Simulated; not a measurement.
**CsAu: stiffness from a series of strains**

```xyz
2
Lattice="4.2580 0.0000 0.0000 0.0000 4.2580 0.0000 0.0000 0.0000 4.2580" Properties=species:S:1:pos:R:3 pbc="T T T"
Cs    2.1290    2.1290    2.1290
Au    0.0000    0.0000    0.0000
```

Atom numbers follow the list: Cs1, Au2.

The structure is an experimental refinement, used without relaxation.

No spin–orbit coupling, which matters for the heavy atoms here.

Theory: DFT, PBEsol, all-electron LAPW, scalar-relativistic.

Numerical set-up: a Γ-centred 10×10×10 k mesh, Fermi–Dirac smearing of 0.05 eV, basis error target 0.5 meV/atom, no spin polarisation.

The strain is applied along the Cartesian axes of the cell as listed (the other components stay zero). Fractional coordinates are held (clamped ions).

σ is the change of stress from the unstrained cell, whose pressure is -0.86 GPa (positive in compression); in σ tension is positive, so slopes are stress–strain coefficients at that pressure.

Only quantities that a quadratic follows smoothly over the whole series are listed; rougher ones are left out.

```tsv
εzz	σzz (GPa)	σxx (GPa)
-0.0200	-0.37	-0.14
-0.0100	-0.18	-0.07
0.0000	0.00	0.00
0.0200	0.35	0.11
```

Question: Fit the series and read off the stiffness at zero strain.

Answer: Least-squares fits y = p0 + p1 x + p2 x² to the rows give σzz (GPa): p1 = 18, p2 = -27; σxx (GPa): p1 = 6.28, p2 = -34. So C11 = 18 GPa and C12 = 6 GPa, which gives B = (C11 + 2 C12)/3 = 10 GPa.

Question: One run, at εzz = 0.0100, is withheld. Predict its row.

Answer: The fits give 0.18, 0.06; the run gave 0.18, 0.06.

Timing: 5 timed runs behind this (inputs of 2 atoms) needed 30 to 43 s of wall time each (median 40 s), on one thread of Arm Neoverse V2. Launch command: `dft run input.yaml --threads 1 --pin off --max-ram 3072MiB --backend cpu --events-out ev --progress --plain --runs-dir out`. The hosts were shared with other jobs. The program was a development build.
